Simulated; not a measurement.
# NbRh: atoms shaken at random, then relaxed with the cell

Computed with DFT, r2SCAN, all-electron LAPW, scalar-relativistic.

Command: `dft run input.yaml --threads 1 --pin off --max-ram 2048MiB --backend cpu --events-out ev --progress --plain --runs-dir out` The run took 10 min on 1 thread of AMD EPYC 7R43 64-Core Processor (Zen 3) (shared host).

```yaml
crystal:
  lattice:
    - [2.842, 0.0, 0.0]
    - [0.0, 2.842, 0.0]
    - [0.0, 0.0, 3.809]
  atoms:
    - { symbol: Nb, position: [0.03221557, -0.0250067, 0.04361843] }
    - { symbol: Rh, position: [0.48085899, 0.48822124, 0.50176765] }
kpoints:
  mp_grid: { grid: [8, 8, 6] }
scf:
  occupations: { method: fermi_dirac, width: 0.05 }
hamiltonian:
  xc: r2scan
  pseudopotentials: { kind: all_electron, lapw: { basis_error: 0.001 } }
output:
  forces: true
  stress: true
relax:
  f_tol: 0.01
  max_steps: 80
  cell: {}
```

The geometry is COD entry 2310202, unchecked; take it as a test cell. The listed cell was then made from it by scaling, straining or moving an atom.

Each frame lists the cell vectors (Å), then Cartesian positions (Å) and forces (eV/Å). Free energies count from the first step, -234168.1945 eV.

The walk took 7 evaluations in all; steps that aren't listed are left out.

Step 1: E = 0.0 meV, P = 7.67 GPa

```
cell 2.8420 0.0000 0.0000 0.0000 2.8420 0.0000 0.0000 0.0000 3.8090
Nb    0.0916   -0.0711    0.1661    -0.766   0.196  -1.433
Rh    1.3666    1.3875    1.9112     0.766  -0.196   1.433
```

Step 2: E = -141.8 meV, P = -1.46 GPa

```
cell 2.8941 0.0124 -0.0525 0.0124 2.8995 0.0131 -0.0704 0.0176 3.7617
Nb    0.0154   -0.0533    0.0751     0.031  -0.001   0.155
Rh    1.4368    1.4123    1.9555    -0.031   0.001  -0.155
```

Step 3: E = -170.4 meV, P = -0.97 GPa

```
cell 2.8496 0.0097 -0.0098 0.0097 2.8553 0.0038 -0.0131 0.0051 3.8570
Nb    0.0214   -0.0538    0.0871    -0.026   0.011   0.004
Rh    1.4380    1.3841    2.0133     0.026  -0.011  -0.004
```

Step 4: E = -172.9 meV, P = 0.72 GPa

```
cell 2.8538 0.0071 -0.0007 0.0071 2.8566 0.0009 -0.0010 0.0012 3.8231
Nb    0.0201   -0.0531    0.0871    -0.013   0.006  -0.006
Rh    1.4469    1.3806    1.9980     0.013  -0.006   0.006
```

Problem. How does the relaxation end?

Solution. It converges, with a = 2.859 Å, b = 2.859 Å, c = 3.825 Å, α = 90.00°, β = 90.00°, γ = 90.00° (conventional cell, space group P4/mmm). The last solve (on a basis chosen afresh for the final cell, so its energy is not quite comparable) gives E = -173.3 meV, P = 0.00 GPa:
```
cell 2.8588 0.0002 0.0000 0.0002 2.8588 0.0000 0.0000 0.0000 3.8250
Nb    0.0187   -0.0526    0.0868     0.000   0.000   0.000
Rh    1.4482    1.3769    1.9993     0.000   0.000   0.000
```
